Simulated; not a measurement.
Runs of the program on LiBr. It takes space group Fm-3m (No. 225, cubic). The conventional cell has a = 5.501 Å, b = 5.501 Å, c = 5.501 Å, α = 90.00°, β = 90.00°, γ = 90.00°. Around Br (site symmetry m-3m) lie 6 Li at 2.75 Å. Li (site symmetry m-3m) is surrounded by 6 Br at 2.75 Å.

```tsv
task	level	points for each segment of the path	gap on the mesh (eV)	pressure (GPa)	V0 of scaled cells (Å³/atom)	B0 (GPa)
band structure	HSE06	4	6.16	-0.4	-	-
equation of state	PBE0	-	-	-	(c)	28
equation of state	HSE06	-	-	-	(a)	27
band structure	PBE0	4	6.85	(b)	-	-
```

Alike in all rows: potentials or basis built-in PAW; no spin polarisation; cell as given; k mesh 6 × 6 × 6; cutoff (eV) 420; smearing fermi-dirac 0.05 eV.

**Question.** Fill in the values left out.

**Answer.** (a) 20.50; (b) -0.5; (c) 20.45.

Caveats: the PAW data sets come from PBE, with cores solved anew for the run's functional, which leaves a small shift of forces and pressure (some runs); the thresholds are loose for stress (some runs); the PAW data sets were made with another functional, which shifts forces and pressure a little (some runs).

A k mesh can miss the band edges, and the runs leave out spin-orbit coupling on Br.

Time and hardware: 4 timed runs behind this (inputs of 2 atoms) needed 36 s to 2.2 min of wall time each, on 2 threads of AMD EPYC 7R13 (Zen 3), plus one NVIDIA H100 GPU for 2 of the runs. The hosts were shared with other jobs. The program was a development build.
